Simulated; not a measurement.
# TaAs2 (C2/m): other levels of theory at one geometry

The task here is to estimate one member of a computed series from the others.

Computed with an electronic-structure code (DFT at several levels, plane waves, PAW, unless a step's input says otherwise).

2 further runs of the same task are left out: 2 that didn't finish. Runs told in other sessions of the task aren't counted.

## The starting structure

Symmetry: C2/m, No. 12, monoclinic system. Conventional cell: a = 9.437 Å, b = 3.419 Å, c = 7.838 Å, α = 90.00°, β = 119.70°, γ = 90.00°. Around As (site symmetry m) lie 1 As at 2.46 Å and 3 Ta at 2.68 Å. As (site symmetry m) is surrounded by 5 Ta at 2.72 to 2.75 Å. Ta (site symmetry m) is surrounded by 8 As at 2.68 to 2.75 Å and 1 Ta at 3.03 Å.

Coordinates:

```
As Ta
1.0
     4.71825   -1.70961    0.00685
     4.71825    1.70961    0.00685
    -3.89321    0.00000    6.80219
As Ta
4 2
Direct
  0.14041 0.14041 0.52760
  0.85959 0.85959 0.47240
  0.59455 0.59455 0.89266
  0.40545 0.40545 0.10734
  0.84310 0.84310 0.80459
  0.15690 0.15690 0.19541
```

An earlier run at PBE left this cell at 18.305 Å³/atom and 0.01 GPa (10×10×4 mesh), no gap.

Levels to run: PBE+SOC; r²SCAN; PBEsol; LDA. Hardware: 4 threads of Arm Neoverse V2, shared host.

Set-up of the first run:

File input.yaml:

```yaml
crystal:
  lattice:
    - [4.7182521886, -1.7096050125, 0.0068450756]
    - [4.7182521886, 1.7096050125, 0.0068450756]
    - [-3.8932136546, 0.0, 6.8021878366]
  atoms:
    - { symbol: As, position: [0.1404083363, 0.1404083363, 0.527600599] }
    - { symbol: As, position: [0.8595916637, 0.8595916637, 0.472399401] }
    - { symbol: As, position: [0.5945549274, 0.5945549274, 0.8926592502] }
    - { symbol: As, position: [0.4054450726, 0.4054450726, 0.1073407498] }
    - { symbol: Ta, position: [0.8430996861, 0.8430996861, 0.8045890323] }
    - { symbol: Ta, position: [0.1569003139, 0.1569003139, 0.1954109677] }
basis:
  ecutwfc: 420
  ecutrho_ratio: 4
kpoints:
  mp_grid: { grid: [10, 10, 4] }
hamiltonian:
  xc: pbe
scf:
  occupations: { method: gaussian, width: 0.05 }
output:
  forces: true
  stress: true
  eigenvalues: true
  populations: true
  dos: { projected: true, de: 0.02 }
  write_density: true
  write_potential: true
  elf: true
  volumetric_format: npy
magnetization:
  noncollinear: true
  spin_orbit: true
```

Run with:

```bash
$ dft run input.yaml --threads 4 --pin off --max-ram 7168MiB --backend cpu --events-out ev --progress --plain --runs-dir out
```

Steps of the session up to this table: PBE+SOC; r²SCAN; PBEsol; LDA.

One of the session's tables, all rows but one given; the rest of the session is left out.

| level | pressure (GPa) |
| --- | --- |
| PBE | 0.0 |
| LDA | -8.0 |
| PBEsol | -5.1 |
| PBE+SOC | -0.1 |
| r²SCAN | ? |

**Question.** Estimate the row for r²SCAN.

The run gave: pressure (GPa): -2.3. In the column «pressure (GPa)» it lies between PBEsol (-5.1) and PBE+SOC (-0.1).

The pressure runs from -8.0 GPa (LDA) to 0.0 GPa (PBE); a negative pressure means that level wants a smaller cell, a positive one a larger cell. Total energies of different levels have different zeros and can't be compared.

Wall-clock times with 6 atoms in the input: PBEsol single point, 9.2 s; LDA single point, 9.5 s; r2SCAN single point, 23 s; PBE single point, 54 s; PBE single point with spin-orbit coupling, 1.8 min. They ran on 4 threads of Arm Neoverse V2. This isn't a like-for-like benchmark. The machines were shared with other jobs. The program was a development build.
